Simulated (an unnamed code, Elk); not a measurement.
# Sb: computed DOS

Space group R-3m:H (No. 166). a = 4.301 Å, b = 4.301 Å, c = 11.232 Å, α = 90.00°, β = 90.00°, γ = 120.00°
| atom | site | symmetry | x | y | z |
| --- | --- | --- | --- | --- | --- |
| Sb | 6c | 3m | 0.0000 | 0.0000 | 0.2336 |

The runs use the primitive cell with vectors (2.151, 1.242, 3.744), (-2.151, 1.242, 3.744), (0.000, -2.483, 3.744) Å, to which the k mesh refers.

Structure: COD 9009654, as refined from experiment and not relaxed.

Spin–orbit coupling is left out, though it moves levels of the heavy atoms by tenths of an eV or more.

The calculation used DFT, PBE, all-electron APW+lo, Dirac cores, scalar-relativistic bands (Elk 11.2.3 with local patches).

Settings: a Γ-centred 8×8×8 k mesh, Fermi–Dirac smearing of 0.0272 eV, R·Kmax = 8 on the mean sphere radius, lmax = 10, no spin polarisation; the unnamed code's LAPW agrees with Elk's plain run of this crystal in finding no gap (where the two part, Elk's levels and gaps are left out).

States per eV and cell, averaged over 0.4 eV, from -12.8 to 6.6 eV, with energies (bin centres) from the Fermi level; empty bins are left out. The partial columns, the largest 5 alone, are parts inside the muffin-tin spheres by angular momentum, or the part between the spheres (interstitial), summed over atoms of an element.

```csv
E (eV),total,interstitial,Sb p,Sb s,Sb d,Sb f
-12.7,0.11,0.04,0.00,0.06,0.00,0.00
-12.4,0.31,0.12,0.01,0.18,0.00,0.00
-12.0,0.47,0.18,0.01,0.27,0.00,0.00
-11.6,0.62,0.23,0.02,0.37,0.00,0.00
-11.2,0.84,0.30,0.03,0.50,0.00,0.00
-10.8,1.15,0.40,0.05,0.70,0.01,0.00
-10.4,1.25,0.42,0.05,0.77,0.01,0.00
-10.1,0.44,0.14,0.02,0.27,0.00,0.00
-9.7,0.09,0.03,0.01,0.05,0.00,0.00
-9.3,0.71,0.23,0.04,0.43,0.01,0.00
-8.9,1.29,0.41,0.07,0.79,0.01,0.00
-8.5,1.04,0.32,0.06,0.64,0.01,0.00
-8.1,0.72,0.21,0.05,0.45,0.01,0.00
-7.7,0.46,0.13,0.03,0.30,0.00,0.00
-7.4,0.32,0.09,0.02,0.21,0.00,0.00
-7.0,0.22,0.06,0.02,0.14,0.00,0.00
-6.6,0.16,0.04,0.01,0.11,0.00,0.00
-6.2,0.10,0.02,0.01,0.07,0.00,0.00
-5.8,0.09,0.03,0.01,0.05,0.00,0.00
-5.4,0.41,0.23,0.15,0.03,0.00,0.00
-5.0,0.80,0.46,0.32,0.02,0.01,0.00
-4.7,0.81,0.45,0.33,0.02,0.01,0.00
-4.3,1.01,0.55,0.42,0.03,0.01,0.00
-3.9,1.42,0.75,0.62,0.03,0.02,0.00
-3.5,1.56,0.80,0.69,0.04,0.02,0.00
-3.1,1.55,0.77,0.70,0.05,0.03,0.00
-2.7,1.55,0.75,0.71,0.05,0.03,0.01
-2.3,1.58,0.74,0.74,0.06,0.03,0.01
-2.0,1.48,0.68,0.69,0.07,0.03,0.01
-1.6,1.42,0.64,0.64,0.10,0.03,0.00
-1.2,1.25,0.56,0.54,0.12,0.03,0.00
-0.8,0.62,0.28,0.25,0.07,0.02,0.00
-0.4,0.11,0.05,0.04,0.02,0.00,0.00
0.0,0.03,0.01,0.01,0.00,0.00,0.00
0.4,0.47,0.23,0.18,0.04,0.02,0.00
0.7,1.71,0.80,0.70,0.13,0.07,0.01
1.1,1.81,0.84,0.74,0.13,0.08,0.01
1.5,1.52,0.74,0.60,0.09,0.08,0.01
1.9,1.73,0.88,0.65,0.08,0.11,0.01
2.3,1.32,0.61,0.56,0.06,0.07,0.01
2.7,1.28,0.57,0.58,0.06,0.06,0.01
3.1,1.34,0.62,0.58,0.05,0.08,0.01
3.4,1.27,0.61,0.53,0.04,0.08,0.01
3.8,1.04,0.49,0.44,0.03,0.07,0.01
4.2,1.33,0.72,0.47,0.02,0.10,0.02
4.6,1.70,0.96,0.55,0.03,0.14,0.02
5.0,1.46,0.82,0.47,0.02,0.12,0.02
5.4,1.54,0.90,0.45,0.02,0.14,0.02
5.8,1.33,0.78,0.38,0.01,0.13,0.02
6.1,0.79,0.50,0.17,0.01,0.10,0.01
6.5,0.99,0.68,0.14,0.01,0.14,0.02
```

(1) Which of the resolved shells contributes most within 0.3 eV of the Fermi level?

## Answers

(1) Sb p, with 37 % of all states there; Sb s follows with 9 %.

Wall-clock times with 2 atoms in the input: unnamed code, 35 s on one thread (processor not recorded). The times give a sense of scale. Some hosts were shared with other jobs. The unnamed code was a development build.
